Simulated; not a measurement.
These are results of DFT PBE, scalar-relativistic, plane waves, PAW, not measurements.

Structure of TiAl2:

```yaml
crystal:
  lattice:
    - [1.96664, -6.07474, 0.00000]
    - [1.96664, 6.07474, 0.00000]
    - [0.00000, 0.00000, 4.00775]
  atoms:
    - { symbol: Ti, position: [0.65602, 0.34398, 0.00000] }
    - { symbol: Ti, position: [0.34398, 0.65602, 0.00000] }
    - { symbol: Al, position: [0.00000, 0.00000, 0.00000] }
    - { symbol: Al, position: [0.82709, 0.17291, 0.50000] }
    - { symbol: Al, position: [0.17291, 0.82709, 0.50000] }
    - { symbol: Al, position: [0.50000, 0.50000, 0.50000] }
```

Settings: cutoff 420 eV, Γ-centred mesh 10×10×10 on the computed 6-atom cell, Gaussian smearing of 0.10 eV; no spin polarisation.

Levels along Γ–Y–C0 | Σ0–Γ–Z–A0 | E0–T–Y | Γ–S–R–Z–T, in eV from the Fermi level, sorted by energy at each point. Points in fractions of the primitive reciprocal vectors: Γ (0.000 0.000 0.000), Y (-0.500 0.500 0.000), C0 (-0.276 0.724 0.000), Σ0 (0.276 0.276 0.000), Z (0.000 0.000 0.500), A0 (0.276 0.276 0.500), E0 (-0.276 0.724 0.500), T (-0.500 0.500 0.500), S (0.000 0.500 0.000), R (0.000 0.500 0.500).
```tsv
point	k (1/Å, with 2π)	band 15	band 16	band 17	band 18	band 19	band 20	band 21
Γ	0.000	-1.60	-0.72	-0.54	-0.47	0.37	0.56	0.83
-	0.074	-1.61	-0.72	-0.54	-0.48	0.36	0.58	0.85
-	0.148	-1.63	-0.72	-0.54	-0.54	0.34	0.66	0.89
-	0.222	-1.61	-0.72	-0.69	-0.54	0.31	0.78	0.96
-	0.295	-1.54	-0.93	-0.71	-0.54	0.28	0.92	1.04
-	0.369	-1.51	-1.18	-0.71	-0.54	0.26	1.06	1.12
-	0.443	-1.72	-1.26	-0.70	-0.54	0.24	1.15	1.17
Y	0.517	-1.74	-1.25	-0.70	-0.54	0.24	1.16	1.19
-	0.619	-1.57	-1.24	-0.72	-0.57	0.22	0.93	1.12
-	0.721	-1.54	-1.21	-0.78	-0.55	0.17	0.77	0.94
-	0.824	-1.77	-1.18	-0.87	-0.39	0.10	0.70	0.74
-	0.926	-1.84	-1.15	-0.97	-0.12	0.02	0.61	0.71
-	1.028	-1.80	-1.13	-1.06	-0.06	0.21	0.64	0.78
-	1.130	-1.73	-1.12	-1.09	-0.17	0.57	0.81	0.87
C0	1.232	-1.54	-1.14	-1.04	-0.33	0.92	0.98	1.09
Σ0	1.232	-1.54	-1.14	-1.04	-0.33	0.92	0.98	1.09
-	1.358	-1.35	-1.10	-0.96	-0.58	1.12	1.21	1.45
-	1.484	-1.28	-0.99	-0.85	-0.85	1.18	1.22	1.24
-	1.610	-1.36	-1.05	-0.80	-0.72	0.88	1.23	1.26
-	1.736	-1.54	-1.07	-0.58	-0.55	0.64	0.91	1.21
-	1.863	-1.70	-0.93	-0.49	-0.24	0.47	0.55	1.05
-	1.988	-1.76	-0.79	-0.51	-0.08	0.10	0.66	0.80
Γ	2.115	-1.60	-0.72	-0.54	-0.47	0.37	0.56	0.83
-	2.227	-1.58	-0.73	-0.59	-0.30	0.19	0.50	0.92
-	2.339	-1.51	-0.76	-0.68	0.04	0.05	0.36	0.76
-	2.451	-1.39	-0.99	-0.52	0.00	0.28	0.39	0.55
-	2.562	-1.24	-1.21	-0.27	0.01	0.31	0.36	0.64
-	2.675	-1.38	-1.07	0.04	0.04	0.08	0.59	0.82
-	2.787	-1.49	-0.90	-0.12	0.07	0.37	0.90	0.94
Z	2.898	-1.52	-0.82	-0.22	0.07	0.55	1.02	1.11
-	3.025	-1.69	-1.14	-0.66	-0.01	0.85	1.10	1.20
-	3.151	-2.09	-1.86	-1.39	-0.20	1.00	1.14	1.35
-	3.277	-2.55	-2.18	-2.15	-0.41	0.89	1.07	1.42
-	3.403	-2.81	-2.61	-1.91	-0.63	0.54	1.13	1.35
-	3.529	-2.74	-2.45	-1.63	-0.83	0.12	1.19	1.27
-	3.655	-2.56	-2.45	-1.36	-0.89	-0.33	1.20	1.23
A0	3.781	-2.68	-2.05	-1.16	-0.76	-0.74	1.16	1.23
E0	3.781	-2.68	-2.05	-1.16	-0.76	-0.74	1.16	1.23
-	3.883	-2.12	-1.69	-1.07	-1.07	-0.54	1.15	1.21
-	3.985	-1.51	-1.51	-1.15	-1.04	-0.29	1.15	1.20
-	4.087	-1.69	-1.04	-0.87	-0.83	-0.01	1.15	1.16
-	4.189	-1.88	-1.02	-0.48	-0.22	0.30	1.11	1.19
-	4.292	-2.02	-0.95	-0.19	0.35	0.62	1.09	1.27
-	4.394	-2.04	-0.87	0.00	0.69	0.87	1.17	1.44
T	4.496	-1.94	-0.83	0.07	0.77	0.93	1.32	1.45
-	4.608	-1.92	-0.86	0.10	0.62	0.84	1.24	1.30
-	4.720	-1.85	-0.94	0.18	0.19	0.60	1.26	1.27
-	4.832	-1.77	-1.01	-0.30	0.29	0.34	1.20	1.40
-	4.944	-1.68	-0.99	-0.74	-0.04	0.52	1.11	1.15
-	5.056	-1.47	-1.14	-0.86	-0.34	0.73	0.74	1.14
-	5.168	-1.53	-1.31	-0.66	-0.59	0.40	0.96	1.18
Y	5.280	-1.74	-1.25	-0.70	-0.54	0.24	1.16	1.19
Γ	5.280	-1.60	-0.72	-0.54	-0.47	0.37	0.56	0.83
-	5.400	-1.74	-0.78	-0.51	-0.15	0.14	0.69	0.77
-	5.520	-1.71	-0.90	-0.51	-0.15	0.24	0.68	0.97
-	5.640	-1.56	-1.03	-0.63	-0.39	0.41	0.94	1.07
-	5.760	-1.39	-1.11	-0.81	-0.53	0.59	1.09	1.18
-	5.880	-1.38	-1.18	-0.96	-0.50	0.79	1.01	1.28
-	5.999	-1.62	-1.23	-0.97	-0.36	0.88	1.03	1.24
S	6.119	-1.63	-1.25	-0.96	-0.29	0.81	1.15	1.29
-	6.231	-1.68	-1.34	-1.06	-0.27	0.50	1.27	1.36
-	6.343	-1.69	-1.62	-1.28	-0.22	0.02	1.31	1.47
-	6.455	-2.01	-1.65	-1.48	-0.45	-0.16	1.26	1.49
-	6.567	-2.19	-1.59	-1.57	-0.89	-0.16	1.17	1.49
-	6.679	-2.29	-1.54	-1.47	-1.28	-0.24	1.12	1.36
-	6.791	-2.39	-1.62	-1.48	-1.26	-0.43	1.15	1.26
R	6.903	-2.43	-1.75	-1.48	-1.12	-0.56	1.24	1.28
-	7.023	-2.54	-1.91	-1.69	-0.66	-0.56	1.22	1.29
-	7.143	-2.71	-2.38	-1.67	-0.54	-0.08	1.18	1.35
-	7.263	-2.57	-2.53	-1.79	-0.46	0.45	1.12	1.41
-	7.383	-2.17	-2.13	-1.82	-0.32	0.86	1.05	1.43
-	7.503	-2.09	-1.60	-1.24	-0.15	0.99	1.14	1.35
-	7.623	-1.67	-1.07	-0.61	0.01	0.82	1.09	1.20
Z	7.743	-1.52	-0.82	-0.22	0.07	0.55	1.02	1.11
-	7.817	-1.56	-0.76	-0.31	0.20	0.55	1.03	1.18
-	7.891	-1.65	-0.62	-0.46	0.42	0.58	1.05	1.24
-	7.964	-1.74	-0.59	-0.44	0.66	0.68	1.08	1.16
-	8.038	-1.83	-0.69	-0.26	0.77	0.97	1.07	1.14
-	8.112	-1.89	-0.77	-0.09	0.86	0.94	1.22	1.26
-	8.186	-1.93	-0.82	0.03	0.82	0.91	1.29	1.45
T	8.260	-1.94	-0.83	0.07	0.77	0.93	1.32	1.45
```

Cost: a run of the PBE single point behind this (6 atoms in its input) took 3.2 min on one thread of Intel Xeon Platinum 8259CL (Skylake/Cascade Lake), with a peak memory of 1.2 GiB. The command was `dft run input.yaml --threads 1 --pin off --max-ram 2560MiB --backend cpu --events-out ev --progress --plain --runs-dir out`. The host was shared, so the time is rough. The program was a development build.
